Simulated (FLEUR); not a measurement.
NbRu: equation of state with SCAN

NbRu:

```
Ru Nb
1.0
     3.18400    0.00000    0.00000
     0.00000    3.18400    0.00000
     0.00000    0.00000    3.18400
Ru Nb
1 1
Cartesian
  1.5920 1.5920 1.5920
  0.0000 0.0000 0.0000
```

```yaml
Program: FLEUR MaX-R8.1 (later development tree)
Task: equation of state
Functional: SCAN
Potentials_or_basis: all-electron
Basis: FLAPW
Kmax: 4.19 1/bohr
k_mesh: 8 × 8 × 8
Occupations: fermi-dirac, width 0.05 eV
Spin: no spin polarisation
Gmax: 13 1/bohr
Muffin-tin_radii: Ru 2.34, Nb 2.34 bohr
lmax: Ru 10, Nb 10
lnonsphr: Ru 10, Nb 10
Local_orbitals_a_species: Ru 5, Nb 5
```

```
Equilibrium volume : 15.67 Å³/atom
Bulk modulus       : 255 GPa
```

Energy against volume, from the lowest point:
```
volume (Å³/atom)  energy (meV/atom)
          15.171              11.88
          15.494               0.00
          16.139               8.75
          16.785              53.82
          17.108              87.59
```

Caveat: the meta-GGA is that of a development version, with a GGA for the radial functions and cores and without core tails.
